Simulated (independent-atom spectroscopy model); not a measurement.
**Microprobe k-ratios of MgMoN₂**

Material: MgMoN₂, density 6.362 g/cm³ (from a cell in the Crystallography Open Database). Simulated microprobe data: single-scattering Monte Carlo (8000 tracks, Dirac elastic cross sections, Joy-Luo stopping), k-ratios against notional pure-element standards, absorption on the way out, no fluorescence or Coster-Kronig feeding. H to Be give no line. Absorption of lines under 1 keV comes from tables that are poor there, so their k-ratios are uncertain by tens of per cent; lines near an edge of the matrix are ill-defined too.

Beam 20 keV at normal incidence, take-off angle 40°.

```
 line  mass share (%)  k-ratio  k / mass fraction  escaping fraction  mean depth (nm)
Mg Kα            16.4   0.0977               0.60               0.42              460
Mo Lα            64.7    0.578               0.89               0.75              440
 N Kα            18.9   0.0306               0.16               0.06              490
```

Run: 0.98 s of CPU time on 1 thread of Intel(R) Xeon(R) Processor @ 2.60GHz (shared host), peak memory 0.87 GiB. The time includes the standards where they had not yet been cached.
